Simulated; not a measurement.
The system is Al3Ru2.

```
Ru Al
1.0
    -1.53890    1.53890    7.14310
     1.53890   -1.53890    7.14310
     1.53890    1.53890   -7.14310
Ru Al
2 3
Direct
  0.39413 0.39413 0.00000
  0.60587 0.60587 0.00000
  0.19382 0.19382 0.00000
  0.80618 0.80618 0.00000
  0.00000 0.00000 0.00000
```

The cell comes from a database or a generator and needn't be the stable form of this composition.

| Property | Result |
| --- | --- |
| Program | unnamed code |
| Task | single point |
| Functional | PBE |
| Potentials or basis | built-in PAW |
| Cutoff | 420 eV (not typed: the program's choice for these potentials) |
| k mesh | 12 × 12 × 12 |
| Occupations | fermi-dirac, width 0.05 eV |
| Spin | no spin polarisation |

On this cell: pressure 4.0 GPa; largest force 0.130 eV/Å; band gap on the k mesh none (metal or under the smearing width).

The same run follows on a disturbed copy (atoms moved at random, drawn with an rms of 0.05 Å):

```
Ru Al
1.0
    -1.53890    1.53890    7.14310
     1.53890   -1.53890    7.14310
     1.53890    1.53890   -7.14310
Ru Al
2 3
Direct
  0.38483 0.38266 0.97737
  0.60474 0.60765 0.00557
  0.19590 0.20223 0.00935
  0.81398 0.79786 0.98976
  0.98896 0.98934 0.98215
```

Problem. What changes?

Solution. The energy (extrapolated to zero smearing) moves by +13.8 meV/atom; pressure 4.8 GPa; largest force 1.044 eV/Å; band gap on the k mesh none (metal or under the smearing width).

Forces in eV/Å, atoms in the order of the input:
```
Ru   0.092  0.319  0.117
Ru  -0.126 -0.112  0.330
Al  -0.261 -0.025 -0.079
Al   0.202 -0.286 -0.983
Al   0.094  0.104  0.615
```

Stress tensor (GPa, compression positive):
```
4.13 0.03 0.31
0.03 4.18 0.59
0.31 0.59 6.14
```

Timing: of two timed runs behind this (PBE single point; inputs of 5 atoms), the shorter took 11 s of wall time and the longer 2.8 min, on 2 threads of Arm Neoverse N1. Launch command: `dft run input.yaml --threads 2 --pin off --max-ram 5120MiB --backend cpu --events-out ev --progress --plain --runs-dir out`. The hosts were shared with other jobs. The program was a development build.
